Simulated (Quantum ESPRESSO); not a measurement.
**CaS (Oldhamite): dielectric tensor and Born charges under several settings**

```
Ca S
1.0
     0.00000    2.84300    2.84300
     2.84300    0.00000    2.84300
     2.84300    2.84300    0.00000
Ca S
1 1
Direct
  0.00000 0.00000 0.00000
  0.50000 0.50000 0.50000
```

All runs used Quantum ESPRESSO 7.5; k mesh 6 × 6 × 6, shifted; given cell; no spin polarisation; cutoff 612 eV; occupations smeared at first, fixed for the response.

```csv
level,potentials,pressure (GPa),ε∞ (diagonal),Born charge of atom 1 (e)
LDA,GBRV 1.5 LDA,?,?,?
PBE,GBRV 1.5 PBE,0.7,5.01,2.36
PBEsol,GBRV 1.5 PBEsol,-1.7,5.13,2.36
WC,GBRV 1.5 PBE,-1.6,5.13,2.35
BLYP,GBRV 1.5 PBE,3.1,4.91,2.38
AM05,GBRV 1.5 PBE,-0.9,5.10,2.37
```

Question: What stands in the row left open?

Answer: Pressure -3.9 GPa; ε∞ 5.22; Born charge of atom 1 2.36 e.

Caveats: the potentials were made for another functional, which shifts forces and pressure (some runs); the cell is more than 3 GPa from zero pressure, which shifts response properties (some runs).

For the row left open. Caveat: the cell is more than 3 GPa from zero pressure, which shifts response properties.

Timing: 6 timed runs behind this (inputs of 2 atoms) took 79 to 95 s of wall time each (median 85 s), on one thread of Intel Xeon 6975P-C (Granite Rapids). The hosts were shared with other jobs.
